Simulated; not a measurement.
# Zn (C2/m): notebook

The runs below take Zn through single point, equation of state, with LDA.

All numbers are computed with an electronic-structure code; they aren't measurements. Logs are shortened: lines on timing, memory, paths and dates and some standing lists are left out, and cuts for length are marked.

### 1 The structure

It takes space group C2/m (No. 12, monoclinic). The conventional cell has a = 4.536 Å, b = 2.617 Å, c = 7.472 Å, α = 90.00°, β = 102.30°, γ = 90.00°. Zn (site symmetry m) has 12 Zn at 2.62 to 2.89 Å as nearest neighbours. Zn (site symmetry 2/m) is surrounded by 12 Zn at 2.62 to 2.89 Å.

This isn't the form of Zn at room conditions, which is hcp.

### 2 Single point, LDA, 13.58 Å³/atom (volume scaled by 0.94)

Contents of input.yaml:

```yaml
crystal:
  lattice:
    - [2.2218679943, -1.2817756984, 0.0]
    - [2.2218679943, 1.2817756984, 0.0]
    - [-1.559223414, 0.0, 7.1513784527]
  atoms:
    - { symbol: Zn, position: [0.77801786, 0.77801786, 0.33450498] }
    - { symbol: Zn, position: [0.22198214, 0.22198214, 0.66549502] }
    - { symbol: Zn, position: [0.0, 0.0, 0.0] }
hamiltonian:
  xc: lda
  pseudopotentials: { kind: paw }
kpoints:
  mp_grid: { grid: [12, 12, 4] }
scf:
  occupations: { method: fermi_dirac, width: 0.05 }
output:
  forces: true
  stress: true
  eigenvalues: true
  write_density: true
  write_potential: true
  elf: true
  volumetric_format: npy
```

Potentials or basis: built-in PAW.

Launch:

```
$ dft run input.yaml --threads 2 --pin off --max-ram 5632MiB --backend cpu --events-out ev --progress --plain --runs-dir out
```

The program printed:

```text
Warning: RAYON_NUM_THREADS=2 ignored (pool sized by the plan → 2); use --threads N
Engine: dft, aarch64-unknown-linux-gnu
Pseudopotentials: kind: paw
Pseudopotential: Zn, paw, valence charge 12, recommended cutoff 420 eV (normal), Zn.paw
Functional definition: SPW92
  exchange = slater_x
  correlation = pw_c
Crystal: 3 atoms, lattice volume = 40.733 Å³
Basis set: ecut = 420 eV, 817 PW (Γ)
Bands: 22, of which v1, the nominal top of the filled ones, is band 18 counted from 1 (17 counted from 0)
Symmetry: 4 space group operations
Space group: C2/m (ITA 12), of the structure as read, at distance tolerance 3.4e-5 Å
k-points: 164 of 576
Non-local potential: Zn, projectors of the file, l = 0: 2, l = 1: 2, l = 2: 3, l = 3: 1
PAW form: soft (Blöchl's): semilocal exchange-correlation on the pseudo side does not see the compensation charge
PAW frozen core: Zn, regenerated for the run's functional, and the local potential with it (the file was generated under x = pbe(κ = 0.804, μ = 0.2195149727645171), c = pbe(β = 0.06672455060314922))
PAW one-centre angular grid: Zn, 590 points (default); XC on 64 Gauss nodes
Initial density: superposition of atomic densities (neutral atoms: chi_scale 0, normalization atom), corrected by the library's trained network
Initial wavefunctions: pseudopotential atomic-orbital guess
Functional: x = slater, c = lda
SCF iter   1: F=—  HF=-9738.739734 eV  |F-HF|=—  |Δ(HF+E_count)|=         —  Δρ=6.41e-3  dr2=6.06e-3  ethr=1.77e-3  ⟨swp⟩=5.8  Hψ=15713  notcnv=0
preconditioner: auto → none  [metal: Δε(μ)=0.016 eV  Ē_g=12.204 eV  σ=0.050 eV  W_gap=0.08  n_scr=6 (ndim 8)  ℏωp=34.9 eV  f_vac=0.000  D(μ)=0.83/eV (n_scr^D=4)  sad-step TF]
SCF iter   2: F=—  HF=-9738.738918 eV  |F-HF|=—  |Δ(HF+E_count)|=   8.16e-4  Δρ=1.67e-3  dr2=6.59e-4  ethr=1.68e-5  ⟨swp⟩=2.0  Hψ=8519  notcnv=0
SCF iter   3: F=—  HF=-9738.738611 eV  |F-HF|=—  |Δ(HF+E_count)|=   3.07e-4  Δρ=1.45e-3  dr2=3.12e-4  ethr=1.83e-6  ⟨swp⟩=2.0  Hψ=6393  notcnv=0
SCF iter   4: F=—  HF=-9738.738661 eV  |F-HF|=—  |Δ(HF+E_count)|=   4.94e-5  Δρ=5.80e-4  dr2=4.74e-4  ethr=8.67e-7  ⟨swp⟩=2.6  Hψ=6385  notcnv=0
SCF iter   5: F=—  HF=-9738.738578 eV  |F-HF|=—  |Δ(HF+E_count)|=   8.33e-5  Δρ=8.35e-5  dr2=1.00e-5  ethr=8.67e-7  ⟨swp⟩=1.5  Hψ=3733  notcnv=0
SCF iter   6: F=—  HF=-9738.738577 eV  |F-HF|=—  |Δ(HF+E_count)|=   4.29e-7  Δρ=3.90e-5  dr2=3.54e-7  ethr=2.79e-8  ⟨swp⟩=2.6  Hψ=6223  notcnv=0
SCF iter   7: F=—  HF=-9738.738577 eV  |F-HF|=—  |Δ(HF+E_count)|=   3.16e-7  Δρ=2.15e-5  dr2=1.40e-7  ethr=2.78e-10  ⟨swp⟩=9.7  Hψ=29036  notcnv=0
SCF iter   8: F=-9738.738577 eV  HF=-9738.738577 eV  |F-HF|=8.76e-9  |Δ(HF+E_count)|=   4.56e-8  Δρ=4.36e-6  dr2=8.13e-9  ethr=2.78e-10  ⟨swp⟩=8.4  Hψ=24184  notcnv=0
SCF 1 converged in 8 iterations: F = -9738.738577 eV  dr2 = 8.13e-9
SCF converged after 8 iterations
Free energy (F): -9738.738577 eV
Harris-Foulkes:  -9738.738577 eV  (|F-HF|=8.76e-9)
Internal energy: -9738.731768 eV  (E = F + TS)
E sigma→0 (E₀):  -9738.735173 eV
Entropy (-TS):   -0.006809 eV (-2.270 meV/atom)
Fermi energy:    12.514523 eV
--- Per-component energies (eV) ---
  E_band       = 183.160525
  E_kinetic    = 398.107376
  E_local      = -4399.800002  (includes V_loc(G=0)·N_el)
  E_nonlocal   = 1837.803044
  E_hartree    = 1843.689436
  E_xc         = -410.957348
  E_vxc        = -165.968864  (∫ρ·V_xc dr)
  E_paw        = -5256.978470  (= ΣΔE_a)
  E_vpaw       = -1174.355490  (= ΣTr[D̂ρ^β])
  E_aug_tail   = -0.001128  (compensation charges beyond the density's cutoff)
  E_ewald      = -3755.266101
  E_core_change = 4.671424  (= ΣΔE_core)
  E_smearing   = -0.006809  (= −TS)
  E_closure    = -0.000000  (closes the sum)
  Σ components = -9738.738577   (vs F -9738.738577, Δ=0.00e0)
--- Forces (eV/Å), atoms counted from 1 ---
  atom   1  Zn    -0.00210883     0.00000000    -0.01086372
  atom   2  Zn     0.00210883    -0.00000000     0.01086372
  atom   3  Zn     0.00000000     0.00000000     0.00000000
  max |Σ_I F_I| component: 1.73e-18 eV/Å
--- Stress (GPa, compression-positive) ---
       -1.571110      -0.000000      -0.250911
       -0.000000      -1.795951      -0.000000
       -0.250911      -0.000000       4.300702
  P = ⅓ Tr σ = 0.3112 GPa (3.112 kbar)
--- Band table (eV; the first three rows and the last of 164) ---
  k-point 0: bands = ["1.0844", "3.0190", "3.0283", "4.1139", "4.3916", "4.3939", "4.4062", "4.4116", "4.4484", "4.4542", "4.8822", "4.8887", "5.0739", "5.0753", "5.0811", "5.0883", "5.1462", "5.1771", "14.1657", "14.2296", "26.8645", "30.7246"]
  k-point 1: bands = ["1.2657", "2.4989", "3.1957", "4.1158", "4.3677", "4.3919", "4.3941", "4.4093", "4.4145", "4.4454", "4.4496", "4.9018", "4.9058", "5.0188", "5.0193", "5.1209", "5.1255", "6.6783", "11.3960", "17.3418", "24.3399", "31.3978"]
  k-point 2: bands = ["1.7603", "1.8066", "3.2272", "4.1501", "4.1534", "4.3888", "4.3924", "4.4168", "4.4232", "4.4389", "4.4410", "4.9400", "4.9490", "4.9576", "4.9706", "5.1365", "5.1412", "8.2374", "9.4312", "20.7197", "20.8100", "31.2422"]
  k-point 163: bands = ["3.4614", "3.5225", "3.5297", "3.8060", "3.8484", "4.2568", "4.5824", "4.7063", "4.9137", "4.9706", "4.9830", "5.1920", "5.3441", "5.3593", "5.3661", "9.2677", "10.0900", "10.6638", "13.2735", "13.4880", "14.4345", "19.5901"]
```

It took 7.8 s on 2 threads of Arm Neoverse V1, shared host; peak memory 0.39 GiB.

What came out:

* Free energy: -9738.7386 eV
* Pressure: 0.3 GPa
* Largest force: 0.011 eV/Å
* Band gap on the k mesh: none (metal or under the smearing width)

Caveat: the PAW data sets come from PBE, with cores solved anew for the run's functional, which leaves a small shift of forces and pressure.

### 3 Single point, LDA, 13.87 Å³/atom (volume scaled by 0.96)

Edit input.yaml of step 2 so:

```diff
@@ -2,5 +2,5 @@
   lattice:
-    - [2.2218679943, -1.2817756984, 0.0]
-    - [2.2218679943, 1.2817756984, 0.0]
-    - [-1.559223414, 0.0, 7.1513784527]
+    - [2.2375154675, -1.2908025853, 0.0]
+    - [2.2375154675, 1.2908025853, 0.0]
+    - [-1.5702042224, 0.0, 7.2017419322]
   atoms:
```

Potentials or basis: built-in PAW.

Launch:

```
$ dft run input.yaml --threads 2 --pin off --max-ram 5632MiB --backend cpu --events-out ev --progress --plain --runs-dir out
```

Wall time 6.9 s (2 threads of Arm Neoverse V1, shared host); peak memory 0.39 GiB.

It converged, with:

```yaml
Free_energy: -9738.7345 eV
Pressure: -1.8 GPa
Largest_force: 0.009 eV/Å
Band_gap_on_the_k_mesh: none (metal or under the smearing width)
```

Caveat: the PAW data sets come from PBE, with cores solved anew for the run's functional, which leaves a small shift of forces and pressure.

### 4 Single point, LDA, 14.16 Å³/atom (volume scaled by 0.98)

Edit input.yaml of step 3 so:

```diff
@@ -2,5 +2,5 @@
   lattice:
-    - [2.2375154675, -1.2908025853, 0.0]
-    - [2.2375154675, 1.2908025853, 0.0]
-    - [-1.5702042224, 0.0, 7.2017419322]
+    - [2.2529470963, -1.2997049534, 0.0]
+    - [2.2529470963, 1.2997049534, 0.0]
+    - [-1.5810335593, 0.0, 7.2514106874]
   atoms:
```

Launch:

```
$ dft run input.yaml --threads 2 --pin off --max-ram 5632MiB --backend cpu --events-out ev --progress --plain --runs-dir out
```

Wall time 7.8 s (2 threads of Arm Neoverse V1, shared host); peak memory 0.39 GiB.

Results (log left out):

* Free energy: -9738.7199 eV
* Pressure: -3.6 GPa
* Largest force: 0.009 eV/Å
* Band gap on the k mesh: none (metal or under the smearing width)

Caveat: the PAW data sets come from PBE, with cores solved anew for the run's functional, which leaves a small shift of forces and pressure.

### 5 Single point, LDA, 14.44 Å³/atom

Edit input.yaml of step 4 so:

```diff
@@ -2,5 +2,5 @@
   lattice:
-    - [2.2529470963, -1.2997049534, 0.0]
-    - [2.2529470963, 1.2997049534, 0.0]
-    - [-1.5810335593, 0.0, 7.2514106874]
+    - [2.2681701736, -1.30848701, 0.0]
+    - [2.2681701736, 1.30848701, 0.0]
+    - [-1.5917165425, 0.0, 7.3004081919]
   atoms:
@@ -20,5 +20 @@
   eigenvalues: true
-  write_density: true
-  write_potential: true
-  elf: true
-  volumetric_format: npy
```

Launch:

```
$ dft run input.yaml --threads 2 --pin off --max-ram 5632MiB --backend cpu --events-out ev --progress --plain --runs-dir out
```

Run time: 5.9 s. Hardware: 2 threads of Arm Neoverse V1, shared host; peak memory 0.39 GiB.

The run converged. Its results:

- Free energy: -9738.6961 eV
- Pressure: -5.2 GPa
- Largest force: 0.009 eV/Å
- Band gap on the k mesh: none (metal or under the smearing width)

Caveat: the PAW data sets come from PBE, with cores solved anew for the run's functional, which leaves a small shift of forces and pressure.

### 6 Single point, LDA, 14.73 Å³/atom (volume scaled by 1.02)

Edit input.yaml of step 5 so:

```diff
@@ -2,5 +2,5 @@
   lattice:
-    - [2.2681701736, -1.30848701, 0.0]
-    - [2.2681701736, 1.30848701, 0.0]
-    - [-1.5917165425, 0.0, 7.3004081919]
+    - [2.2831916059, -1.3171527394, 0.0]
+    - [2.2831916059, 1.3171527394, 0.0]
+    - [-1.6022580189, 0.0, 7.348756675]
   atoms:
```

Potentials or basis: built-in PAW.

Launch:

```
$ dft run input.yaml --threads 2 --pin off --max-ram 5632MiB --backend cpu --events-out ev --progress --plain --runs-dir out
```

It took 6.1 s on 2 threads of Arm Neoverse V1, shared host; peak memory 0.39 GiB.

Results (log left out):

```yaml
Free_energy: -9738.6644 eV
Pressure: -6.5 GPa
Largest_force: 0.009 eV/Å
Band_gap_on_the_k_mesh: none (metal or under the smearing width)
```

Caveat: the PAW data sets come from PBE, with cores solved anew for the run's functional, which leaves a small shift of forces and pressure.

### 7 Single point, LDA, 15.02 Å³/atom (volume scaled by 1.04)

Edit input.yaml of step 6 so:

```diff
@@ -2,5 +2,5 @@
   lattice:
-    - [2.2831916059, -1.3171527394, 0.0]
-    - [2.2831916059, 1.3171527394, 0.0]
-    - [-1.6022580189, 0.0, 7.348756675]
+    - [2.2980179408, -1.325705919, 0.0]
+    - [2.2980179408, 1.325705919, 0.0]
+    - [-1.6126625833, 0.0, 7.3964772113]
   atoms:
```

Launch:

```
$ dft run input.yaml --threads 2 --pin off --max-ram 5632MiB --backend cpu --events-out ev --progress --plain --runs-dir out
```

Wall time 6.1 s (2 threads of Arm Neoverse V1, shared host); peak memory 0.39 GiB.

It converged, with:

```yaml
Free_energy: -9738.6257 eV
Pressure: -7.7 GPa
Largest_force: 0.009 eV/Å
Band_gap_on_the_k_mesh: none (metal or under the smearing width)
```

Caveat: the PAW data sets come from PBE, with cores solved anew for the run's functional, which leaves a small shift of forces and pressure.

### 8 Single point, LDA, 15.31 Å³/atom (volume scaled by 1.06)

Edit input.yaml of step 7 so:

```diff
@@ -2,5 +2,5 @@
   lattice:
-    - [2.2980179408, -1.325705919, 0.0]
-    - [2.2980179408, 1.325705919, 0.0]
-    - [-1.6126625833, 0.0, 7.3964772113]
+    - [2.3126553924, -1.3341501334, 0.0]
+    - [2.3126553924, 1.3341501334, 0.0]
+    - [-1.6229345964, 0.0, 7.4435898014]
   atoms:
```

Launch:

```
$ dft run input.yaml --threads 2 --pin off --max-ram 5632MiB --backend cpu --events-out ev --progress --plain --runs-dir out
```

Run time: 6.1 s. Hardware: 2 threads of Arm Neoverse V1, shared host; peak memory 0.39 GiB.

The run converged. Its results:

```
Free energy            : -9738.5810 eV
Pressure               : -8.8 GPa
Largest force          : 0.009 eV/Å
Band gap on the k mesh : none (metal or under the smearing width)
```

Caveat: the PAW data sets come from PBE, with cores solved anew for the run's functional, which leaves a small shift of forces and pressure.

### 9 Equation of state, LDA

Potentials or basis: built-in PAW.

No new run: the results of the series are fitted here.

What came out:

* Equilibrium volume: 13.62 Å³/atom (rough: see the caveat)
* Bulk modulus at fixed shape and positions: 103 GPa (rough)

Energy against volume, from the lowest point:
```
volume (Å³/atom)  energy (meV/atom)
          13.578               0.00
          13.867               1.36
          14.156               6.22
          14.444              14.15
          14.733              24.73
          15.022              37.62
          15.311              52.53
```

Caveat: the minimum lies near or beyond the end of the volumes run; the cell was scaled at fixed shape and fractional positions, which overstates the stiffness of a crystal with free parameters, most of all of layers and chains.
